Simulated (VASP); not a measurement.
Ba2N:

```
CELL_PARAMETERS angstrom
2.01450 1.16307 7.47500
-2.01450 1.16307 7.47500
0.00000 -2.32614 7.47500
ATOMIC_POSITIONS crystal
Ba 0.73353 0.73353 0.73353
Ba 0.26647 0.26647 0.26647
N 0.00000 0.00000 0.00000
```

Base run:

- Program: VASP 6.6.1
- Functional: RPBE
- Potentials or basis: VASP PAW PBE potentials, release 64 (Ba_sv, N)
- Cutoff: 520 eV
- k mesh: 8 × 8 × 8
- Occupations: gaussian, width 0.05 eV
- Spin: no spin polarisation

Its results: band gap on the k mesh none (metal or under the smearing width); pressure 2.1 GPa; largest force 0.194 eV/Å.

Task: The run is repeated on the same cell with these changes: functional from RPBE to PBEsol. What comes out?

Result: Band gap on the k mesh none (metal or under the smearing width); pressure -0.9 GPa; largest force 0.158 eV/Å.

PBEsol binds more tightly than RPBE, so the same cell stands under less pressure.

Caveats: the PAW data sets were made with another functional, which shifts forces and pressure a little.

Time and hardware: of two timed runs behind this (inputs of 3 atoms), the shorter took 8.6 min of wall time and the longer 11 min, on one MPI rank of Intel Xeon Platinum 8375C (Ice Lake). Of these: PBEsol single point, 8.6 min. The hosts were shared with other jobs, which can slow a run.
